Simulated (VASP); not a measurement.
Crystal: TiSi.

```
Ti Si
1.0
     3.79895    0.00000    0.00000
     0.00000    1.80670    2.13948
     0.00000   -1.80670    2.13948
Ti Si
1 1
Direct
  0.00000 0.04484 0.04484
  0.50000 0.55666 0.55666
```

The cell comes from a database or a generator and needn't be the stable form of this composition.

Base run:

| Quantity | Value |
| --- | --- |
| Program | VASP 6.6.1 |
| Functional | PBE |
| Potentials or basis | VASP PAW PBE potentials, release 54 (Ti_sv, Si) |
| Cutoff | 600 eV |
| k mesh | 7 × 10 × 10 |
| Occupations | fermi-dirac, width 0.05 eV |
| Spin | no spin polarisation |

Its results: pressure -0.2 GPa; largest force 0.045 eV/Å.

**Question.** The run is repeated on the same cell with these changes: potentials or basis from VASP PAW PBE potentials, release 54 (Ti_sv, Si) to VASP PAW PBE potentials, release 64 (Ti, Si); valence electrons from 16 to 8. What comes out?

**Answer.** Pressure -0.6 GPa; largest force 0.045 eV/Å.

Run times: of two timed runs behind this (PBE band structure; inputs of 2 atoms), the shorter took 28 s of wall time and the longer 50 s, on one MPI rank of Intel Xeon Platinum 8488C (Sapphire Rapids). Launch command: `mpirun -np 1 vasp_std > vasp.out`. The hosts were shared, so the times are rough.
